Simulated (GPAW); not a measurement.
Runs of GPAW 26.7.0 on ZnNi. It takes space group Pm-3m (No. 221, cubic). Conventional cell: a = 2.908 Å, b = 2.908 Å, c = 2.908 Å, α = 90.00°, β = 90.00°, γ = 90.00°. Zn (site symmetry m-3m) is surrounded by 8 Ni at 2.52 Å. Ni (site symmetry m-3m) has 8 Zn at 2.52 Å as nearest neighbours. 

```csv
task,level,potentials or basis,U,smearing,k mesh for the DOS,dos width,data set,smearing order,gap on the mesh (eV),pressure (GPa),moment (μB)
density of states,LDA,"JTH PAW 2.0, LDA, pw",-,fermi-dirac 0.05 eV,13 × 13 × 13,0.1 eV,"Ni jth, Zn jth",-,none,-17.2,0.00
hyperfine couplings,LDA,"the program's PAW data sets (release 1.2.1) made for this functional, pw",-,fermi-dirac 0.05 eV,-,-,-,-,none,-15.6,0.00
density of states,PBEsol+U,"PAW data sets generated in the run's folder for this functional, pw",Ni d U = 5 eV,methfessel-paxton 0.1 eV,13 × 13 × 13,0.1 eV,-,1,none,(a),0.22
hyperfine couplings,PBEsol,"PAW data sets generated in the run's folder for this functional, pw",-,fermi-dirac 0.05 eV,-,-,-,-,none,-9.5,0.00
single point,LDA,"the program's PAW data sets (release 1.2.1) made for this functional, pw",-,gaussian 0.1 eV,-,-,-,-,none,-15.6,0.00
```

Alike in all rows: spin collinear, ferromagnetic start; cell as given; k mesh 9 × 9 × 9; cutoff (eV) 600.

Question: Estimate the missing entries.

Answer: (a) -11.5.

Caveats: the stock nickel data set gives pressures a few GPa off other programs (some runs); so large a pressure means that the cell lies far from this level's equilibrium, or that cutoff or potentials fall short (some runs); the dipolar part lacks the spin inside other atoms' spheres (some runs); the program truncates these outside data sets (some runs); this smearing can pin the Fermi level at a band edge (some runs); the U is typed as a test and isn't derived for this compound (some runs).

A k mesh can miss the band edges.

A gap of «none» marks a metal or a gap under the smearing width.

Not every run made on this cell is shown here.

Run times: 5 timed runs behind this (inputs of 2 atoms) needed 19 s to 1.8 min of wall time each (median 48 s), on one thread of various AMD EPYC, Arm Neoverse and Intel Xeon processors. For example: LDA single point, 48 s. The hosts were shared with other jobs.
